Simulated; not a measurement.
MnH2O2 (Pyrochroite): the effect of functional

MnH2O2 (Pyrochroite):

```
Mn O H
1.0
     3.25000    0.00000    0.00000
    -1.62500    2.81458    0.00000
     0.00000    0.00000    4.48000
Mn O H
1 2 2
Direct
  0.00000 0.00000 0.00000
  0.66667 0.33333 0.77400
  0.33333 0.66667 0.22600
  0.66667 0.33333 0.55400
  0.33333 0.66667 0.44600
```

Alike in all runs:

```yaml
Program: an electronic-structure code
Task: band structure
Potentials_or_basis: built-in PAW
Cutoff: "420 eV (not typed: the program's choice for these potentials)"
k_mesh: 9 × 9 × 6
Occupations: fermi-dirac, width 0.05 eV
Spin: collinear spin, ferromagnetic start
Starting_moments: "[4.0, 0.0, 0.0, 0.0, 0.0] μB"
```

```csv
functional,gap on the mesh (eV),pressure (GPa),largest force (eV/Å)
LDA,none,1.7,0.61
PBE,0.28,10.9,1.32
PBEsol,?,?,?
```

**Question.** What does the run with functional PBEsol give?

**Answer.** gap on the mesh none; pressure 6.2 GPa; largest force 0.89 eV/Å.

Caveats: a cell with one magnetic atom can't hold antiferromagnetic order, which such compounds often take; semilocal functionals often make such compounds metallic where correlation or magnetic order opens a gap, which also shifts bond lengths (some runs); the PAW data sets come from PBE, with cores solved anew for the run's functional, which leaves a small shift of forces and pressure (some runs); forces of over 1 eV/Å show positions far from the minimum, so gaps and moduli don't describe the material at rest (some runs).

A gap of «none» marks a metal or a gap under the smearing width.

Wall-clock times with 5 atoms in the input: PBEsol band structure, 10 s; PBE band structure, 10 s; LDA band structure, 12 s. They ran on 2 threads of Arm Neoverse V1. Launch command: `dft run input.yaml --threads 2 --pin off --max-ram 5632MiB --backend cpu --events-out ev --progress --plain --runs-dir out`. Each time covers all that its run computed. The hosts were shared with other jobs. The program was a development build.
